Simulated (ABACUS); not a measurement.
# Nb (Im-3m) in ABACUS: a series of runs

The runs below take Nb through single point, relaxation of cell and atoms, with BP86, rSCAN.

Everything below comes from runs of ABACUS 3.10.1. Logs are shortened: lines on timing, memory, paths and dates and some standing lists are left out, and cuts for length are marked.

## Step 1: The structure

Symmetry: Im-3m, No. 229, cubic system. The conventional cell has a = 3.328 Å, b = 3.328 Å, c = 3.328 Å, α = 90.00°, β = 90.00°, γ = 90.00°. Nb (site symmetry m-3m) has 8 Nb at 2.88 Å as nearest neighbours.

## Step 2: Single point, BP86

File run_abacus.py:

```python
"""ABACUS run from a structure file: ASE reads it, the script writes STRU, KPT and INPUT."""
import re
import subprocess
from ase.io import read
from ase.units import Bohr

atoms = read("POSCAR")
atoms = atoms[(-atoms.numbers).argsort(kind="stable")]  # ABACUS lists atoms element by element
pseudo = {'Nb': 'Nb_ONCV_PBE-1.2.upf'}
orbital = {}
magmoms = None
kmesh = [9, 9, 9]
params = {
    'suffix': 'Nb',
    'calculation': 'scf',
    'basis_type': 'pw',
    'pseudo_dir': './',
    'symmetry': 1,
    'dft_functional': 'GGA_X_B88+GGA_C_P86',
    'ecutwfc': 82,
    'pseudo_rcut': 10,
    'nspin': 1,
    'nbands': 17,
    'ks_solver': 'dav',
    'smearing_method': 'fd',
    'smearing_sigma': 0.00367493,
    'scf_thr': 1e-08,
    'scf_nmax': 100,
    'mixing_type': 'broyden',
    'mixing_beta': 0.7,
    'cal_force': 1,
    'cal_stress': 1,
    'out_chg': 1,
    'kpar': 4,
}

symbols = atoms.get_chemical_symbols()
elements = list(dict.fromkeys(symbols))
lines = ["ATOMIC_SPECIES"] + [f"{e} {atoms.get_masses()[symbols.index(e)]:.4f} {pseudo[e]}" for e in elements]
if orbital:
    lines += ["", "NUMERICAL_ORBITAL"] + [orbital[e] for e in elements]
lines += ["", "LATTICE_CONSTANT", f"{1 / Bohr:.10f}", "", "LATTICE_VECTORS"]
lines += [" ".join(f"{x:.10f}" for x in v) for v in atoms.cell]
lines += ["", "ATOMIC_POSITIONS", "Direct"]
for e in elements:
    lines += ["", e, "0.0", str(symbols.count(e))]
    for i, p in enumerate(atoms.get_scaled_positions(wrap=False)):
        if symbols[i] == e:
            mag = "" if magmoms is None else " mag " + " ".join(str(x) for x in (magmoms[i] if isinstance(magmoms[i], list) else [magmoms[i]]))
            lines.append(" ".join(f"{x:.10f}" for x in p) + " 1 1 1" + mag)
open("STRU", "w").write("\n".join(lines) + "\n")
open("KPT", "w").write("K_POINTS\n0\nGamma\n%d %d %d 0 0 0\n" % tuple(kmesh))
open("INPUT", "w").write("INPUT_PARAMETERS\n" + "".join(f"{k:<20s}{v}\n" for k, v in params.items()))

done = subprocess.run(['mpirun', '-np', '4', 'abacus'])
if done.returncode:
    raise SystemExit(done.returncode)
log = open("OUT.Nb/running_scf.log").read()
print("final energy (eV):", re.findall(r"FINAL_ETOT_IS (\S+)", log))
```

File POSCAR:

```
Nb
1.0
   -1.6639500000      1.6639500000      1.6639500000
    1.6639500000     -1.6639500000      1.6639500000
    1.6639500000      1.6639500000     -1.6639500000
Nb
1
Direct
    0.0000000000      0.0000000000      0.0000000000
```

Potentials or basis: SG15 ONCV 1.2 PBE, plane waves.

Run with:

```
> OMP_NUM_THREADS=1 python run_abacus.py > log
```

running log:

```text
ABACUS v3.10.1

               Atomic-orbital Based Ab-initio Computation at UStc

 ------------------------------------------------------------------------------------

 READING GENERAL INFORMATION
                           global_out_dir = OUT.Nb/
                           global_in_card = INPUT
                               pseudo_dir = ./
                              orbital_dir =
                                    DSIZE = 4
                                    GSIZE = 1

 READING UNITCELL INFORMATION
                                    ntype = 1
                  lattice constant (Bohr) = 1.88973
              lattice constant (Angstrom) = 1

 READING ATOM TYPE 1
                               atom label = Nb
                      L=0, number of zeta = 1
                      L=1, number of zeta = 1
                      L=2, number of zeta = 1
             number of atom for this type = 1

                        TOTAL ATOM NUMBER = 1
DIRECT COORDINATES
    atom                   x                   y                   z     mag                  vx                  vy                  vz
taud_Nb1            0.0000000000        0.0000000000        0.0000000000  0.0000        0.0000000000        0.0000000000        0.0000000000

                          Volume (Bohr^3) = 124.359
                             Volume (A^3) = 18.4281

 Lattice vectors: (Cartesian coordinate: in unit of a_0)
             -1.66395            +1.66395            +1.66395
             +1.66395            -1.66395            +1.66395
             +1.66395            +1.66395            -1.66395
 Reciprocal vectors: (Cartesian coordinate: in unit of 2 pi/a_0)
                   +0            +0.30049            +0.30049
             +0.30049                  +0            +0.30049
             +0.30049            +0.30049                  +0
 The esolver type has been set to : ksdft_pw

                PAO radial cut off (Bohr) = 10

 Read in pseudopotential file is Nb_ONCV_PBE-1.2.upf
                     pseudopotential type = NC
          exchange-correlation functional = PBE
                 nonlocal core correction = 0
                        valence electrons = 13
                                     lmax = 2
                           number of zeta = 0
                     number of projectors = 6
                           L of projector = 0
                           L of projector = 0
                           L of projector = 1
                           L of projector = 1
                           L of projector = 2
                           L of projector = 2
 XC functional updated to : GGA_X_B88+GGA_C_P86
          exchange-correlation functional = GGA_X_B88+GGA_C_P86
     initial pseudo atomic orbital number = 0

 SETUP THE ELECTRONS NUMBER
            electron number of element Nb = 13
      total electron number of element Nb = 13
            AUTOSET number of electrons:  = 13
                           occupied bands = 7
                                   NBANDS = 17
                                   NLOCAL = 9

%%%%%%%%%%%%%%%%%%%%%%%%%%%%%%%%%%%%%%%%%%%%%%%%%%%%%%%%%%%%%%%%%%%%%%%%%%%%%%%%%%%%%%%%%%%%%%%%%%%%%%%%%%
 Warning: the number of valence electrons in pseudopotential > 5 for Nb: [Kr] 4d4 5s1
 Pseudopotentials with additional electrons can yield (more) accurate outcomes, but may be less efficient.
 If you're confident that your chosen pseudopotential is appropriate, you can safely ignore this warning.
%%%%%%%%%%%%%%%%%%%%%%%%%%%%%%%%%%%%%%%%%%%%%%%%%%%%%%%%%%%%%%%%%%%%%%%%%%%%%%%%%%%%%%%%%%%%%%%%%%%%%%%%%%

 SETUP THE PLANE WAVE BASIS
 energy cutoff for charge/potential (unit:Ry) = 328
            fft grid for charge/potential = [ 32, 32, 32 ]
                        fft grid division = [ 1, 1, 1 ]
        big fft grid for charge/potential = [ 32, 32, 32 ]
                                     nbxx = 32768
                                     nrxx = 32768

 SETUP PLANE WAVES FOR CHARGE/POTENTIAL
                    number of plane waves = 12527
                         number of sticks = 731

 PARALLEL PW FOR CHARGE/POTENTIAL
     PROC   COLUMNS(POT)             PW
        1            731          12527
 --------------- sum -------------------
        1            731          12527
                            number of |g| = 153
                                  max |g| = 29.6165
                                  min |g| = 0

----------- Double Check Mixing Parameters Begin ------------
mixing_type: broyden
mixing_beta: 0.7
mixing_gg0: 1
mixing_gg0_min: 0.1
mixing_ndim: 8
----------- Double Check Mixing Parameters End ------------

 LATTICE VECTORS: (CARTESIAN COORDINATE: IN UNIT OF A0)
             -1.66395            +1.66395            +1.66395
             +1.66395            -1.66395            +1.66395
             +1.66395            +1.66395            -1.66395
                       right hand lattice = 1
                                   NORM_A = 2.88205
                                   NORM_B = 2.88205
                                   NORM_C = 2.88205
                           ALPHA (DEGREE) = 109.471
                           BETA  (DEGREE) = 109.471
                           GAMMA (DEGREE) = 109.471

 The lattice vectors have been changed (STRU_SIMPLE.cif)

(for optimal symmetric configuration:)
                             BRAVAIS TYPE = 2
                     BRAVAIS LATTICE NAME = 02. Cubic I (body-centered)
                                    ibrav = 2
                                    IBRAV = 2
                                  BRAVAIS = BODY CENTERED CUBIC
                       LATTICE CONSTANT A = 3.3279
Original cell was already a primitive cell.
                        ROTATION MATRICES = 48
              PURE POINT GROUP OPERATIONS = 48
                   SPACE GROUP OPERATIONS = 48
                              POINT GROUP = O_h
               POINT GROUP IN SPACE GROUP = O_h

 SETUP K-POINTS
                                    nspin = 1
                   Input type of k points = Monkhorst-Pack(Gamma)
                                   nkstot = 729
                       right hand lattice = 1
(for reciprocal lattice: )
                             BRAVAIS TYPE = 3
                     BRAVAIS LATTICE NAME = 03. Cubic F (face-centered)
                                    ibrav = 3
                       right hand lattice = 1
(for k-lattice: )
                             BRAVAIS TYPE = 3
                     BRAVAIS LATTICE NAME = 03. Cubic F (face-centered)
                                    ibrav = 3
                       right hand lattice = 1
                        ROTATION MATRICES = 48
                               nkstot_ibz = 35
K-POINTS REDUCTION ACCORDING TO SYMMETRY
     IBZ    DIRECT_X    DIRECT_Y    DIRECT_Z  WEIGHT  ibz2bz
       1  0.00000000  0.00000000  0.00000000  0.0014       0
       2 -0.11111111  0.11111111  0.00000000  0.0165       1
       3 -0.22222222  0.22222222  0.00000000  0.0165       2
       4 -0.33333333  0.33333333  0.00000000  0.0165       3
       5 -0.44444444  0.44444444  0.00000000  0.0165       4
       6 -0.22222222  0.11111111  0.11111111  0.0329      10
[... 22 lines left out ...]
      29 -0.44444444  0.44444444  0.22222222  0.0329     203
      30 -0.44444444  0.33333333  0.33333333  0.0329     204
[... 5 further k points ...]

                               nkstot now = 35
[... K-POINTS DIRECT COORDINATES: 35 rows ...]

           k-point number in this process = 9
       minimum distributed K point number = 8
[... stars of the k points ...]

[... K-POINTS CARTESIAN COORDINATES: 9 rows ...]

[... K-POINTS DIRECT COORDINATES: 9 rows ...]

 SETUP PLANE WAVES FOR WAVE FUNCTIONS
     energy cutoff for wavefunc (unit:Ry) = 82
              fft grid for wave functions = [ 32, 32, 32 ]
                    number of plane waves = 2243
                         number of sticks = 229

 PARALLEL PW FOR WAVE FUNCTIONS
     PROC   COLUMNS(POT)             PW
        1            229           2243
 --------------- sum -------------------
        1            229           2243

 SETUP NONLOCAL PSEUDOPOTENTIALS IN PLANE WAVE BASIS
 Nb non-local projectors:
 projector 1 L=0
 projector 2 L=0
 projector 3 L=1
 projector 4 L=1
 projector 5 L=2
 projector 6 L=2
      TOTAL NUMBER OF NONLOCAL PROJECTORS = 18

 Init Non-Local PseudoPotential table :
 Init Non-Local-Pseudopotential done.

                                     npwx = 1573

 -------------------------------------------
 SELF-CONSISTENT
 -------------------------------------------
                                 init_chg = atomic

 PW ALGORITHM --------------- ION=   1  ELEC=   1--------------------------------
 Notice: Threshold on eigenvalues was too large.
 hsover_error=0.13 > DRHO=0.0437565
 Origin diag ethr = 0.01
 New diag ethr = 0.000336589

 Density error is 0.0411572637669
                          Error Threshold = 0.000336588774872
----------------------------------------------------------
     Energy           Rydberg                 eV
----------------------------------------------------------
 E_KohnSham     -114.2227060451      -1554.0796431929
 E_Harris       -115.5121872242      -1571.6239346925
 E_Fermi        1.3129368233         17.8634219110
----------------------------------------------------------
[... 51 lines left out ...]
 Density error is 8.08283710479e-10
                          Error Threshold = 1.78496080997e-10
----------------------------------------------------------
     Energy           Rydberg                 eV
----------------------------------------------------------
 E_KohnSham     -114.2325091220      -1554.2130208964
 E_KS(sigma->0) -114.2320552238      -1554.2068452941
 E_Harris       -114.2323915001      -1554.2114205686
 E_band         -5.2807935791        -71.8488826375
 E_one_elec     -17.8874799163       -243.3716497216
 E_Hartree      15.3024435439        208.2004255207
 E_xc           -13.8491252707       -188.4270159980
 E_Ewald        -97.7974396825       -1330.6024294928
 E_entropy(-TS) -0.0009077965        -0.0123512047
 E_descf        0.0000000000         0.0000000000
 E_exx          0.0000000000         0.0000000000
 E_Fermi        1.2829629361         17.4556062537
----------------------------------------------------------

 charge density convergence is achieved
 final etot is -1554.2130209 eV
 EFERMI = 17.455606254 eV

 STATE ENERGY(eV) AND OCCUPATIONS    NSPIN == 1
 1/9 kpoint (Cartesian) = 0.0000 0.0000 0.0000 (1553 pws)
       1       -36.9340     0.00274348
       2       -12.2957     0.00274348
       3       -12.2957     0.00274348
       4       -12.2957     0.00274348
       5        11.6274     0.00274348
       6        17.7833    3.90288e-06
[... 9 lines left out ...]
      16        45.0645        0.00000
      17        45.0645        0.00000
[... 78 lines left out ...]
       1       -36.8622      0.0658436
       2       -12.7193      0.0658436
       3       -12.4008      0.0658436
       4       -12.3343      0.0658436
       5        12.9583      0.0658436
       6        17.1665      0.0656414
[... 9 lines left out ...]
      16        41.4199        0.00000
      17        46.0781        0.00000

[... levels at 3 further k points ...]

------------------------------------------------------------------------------------------
 TOTAL-FORCE (eV/Angstrom)
------------------------------------------------------------------------------------------
                       Nb1         0.0000000000         0.0000000000         0.0000000000
------------------------------------------------------------------------------------------

----------------------------------------------------------------
 TOTAL-STRESS (KBAR)
----------------------------------------------------------------
       -29.7417161587         0.0000000000         0.0000000000
         0.0000000000       -29.7417161587        -0.0000000000
        -0.0000000000        -0.0000000000       -29.7417161587
----------------------------------------------------------------
 TOTAL-PRESSURE: -29.741716 KBAR

 --------------------------------------------
 !FINAL_ETOT_IS -1554.2130208964358644 eV
 --------------------------------------------
```

Wall time 6.2 s (4 MPI ranks of Intel Xeon Platinum 8259CL at 2.50GHz (Skylake/Cascade Lake), shared host); peak memory 0.32 GiB.

Results:

* Free energy: -1554.2130 eV
* Pressure: -3.0 GPa
* Band gap on the k mesh: none (metal or under the smearing width)

Caveat: the potentials were made for another functional, which shifts forces and pressure.

## Step 3: Relaxation of cell and atoms, BP86

run_abacus.py, as its differences from that of step 2:

```diff
@@ -6,3 +6,3 @@
 
-atoms = read("POSCAR")
+atoms = read("Nb.cif")
 atoms = atoms[(-atoms.numbers).argsort(kind="stable")]  # ABACUS lists atoms element by element
@@ -14,3 +14,3 @@
     'suffix': 'Nb',
-    'calculation': 'scf',
+    'calculation': 'cell-relax',
     'basis_type': 'pw',
@@ -22,3 +22,3 @@
     'nspin': 1,
-    'nbands': 17,
+    'nbands': 11,
     'ks_solver': 'dav',
@@ -32,3 +32,7 @@
     'cal_stress': 1,
-    'out_chg': 1,
+    'relax_nmax': 60,
+    'force_thr_ev': 0.005,
+    'relax_method': 'cg',
+    'out_stru': 1,
+    'stress_thr': 1,
     'kpar': 4,
@@ -57,3 +61,3 @@
     raise SystemExit(done.returncode)
-log = open("OUT.Nb/running_scf.log").read()
+log = open("OUT.Nb/running_cell-relax.log").read()
 print("final energy (eV):", re.findall(r"FINAL_ETOT_IS (\S+)", log))
```

File Nb.cif:

```cif
data_Nb
_cell_length_a 2.88204594
_cell_length_b 2.88204594
_cell_length_c 2.88204594
_cell_angle_alpha 109.47122063
_cell_angle_beta 109.47122063
_cell_angle_gamma 109.47122063
_space_group_name_H-M_alt 'P1'
_space_group_name_Hall 'P 1'
_space_group_IT_number 1
loop_
_space_group_symop_operation_xyz
'x,y,z'
loop_
_atom_site_label
_atom_site_type_symbol
_atom_site_symmetry_multiplicity
_atom_site_Wyckoff_symbol
_atom_site_fract_x
_atom_site_fract_y
_atom_site_fract_z
_atom_site_occupancy
Nb1 Nb 1 a 0.0000000000 0.0000000000 0.0000000000 1
```

Potentials or basis: SG15 ONCV 1.2 PBE, plane waves.

Run with:

```
> OMP_NUM_THREADS=1 python run_abacus.py > log
```

Run time: 9.8 s. Hardware: 4 MPI ranks of Intel Xeon Platinum 8259CL at 2.50GHz (Skylake/Cascade Lake), shared host; peak memory 0.36 GiB.

Results (log left out):

- Free energy: -1554.2161 eV
- Relaxed volume: 18.11 Å³/atom
- Relaxed cell: a = 2.865 Å, b = 2.865 Å, c = 2.865 Å, α = 109.47°, β = 109.47°, γ = 109.47°
- Space group after relaxing (to 0.05 Å): Im-3m (No. 229)
- Energy gained by relaxing: 3.0 meV/atom
- Ionic steps: 3
- Pressure after relaxing: -0.1 GPa
- Band gap on the k mesh: none (metal or under the smearing width)

Step by step:
```csv
step,energy change (eV),largest force (eV/Å),pressure (GPa),volume (Å³)
1,0.0000,0.0000,-2.98,18.43
2,0.0086,0.0000,6.28,17.50
3,-0.0030,0.0000,-0.08,18.11
```

Final structure:
```yaml
crystal:
  lattice:
    - [2.86536, 0.00000, 0.00000]
    - [-0.95512, 2.70149, 0.00000]
    - [-0.95512, -1.35074, 2.33956]
  atoms:
    - { symbol: Nb, position: [0.00000, 0.00000, 0.00000] }
```

Levels at points of the mesh, in eV from the Fermi level:
| k point | band 4 | band 5 | band 6 | band 7 | band 8 | band 9 |
| --- | --- | --- | --- | --- | --- | --- |
| (0.00, 0.00, 0.00) | -29.70 | -5.86 | 0.32 | 0.32 | 0.32 | 3.22 |

Caveat: the potentials were made for another functional, which shifts forces and pressure.

[end of part 1 of 2]
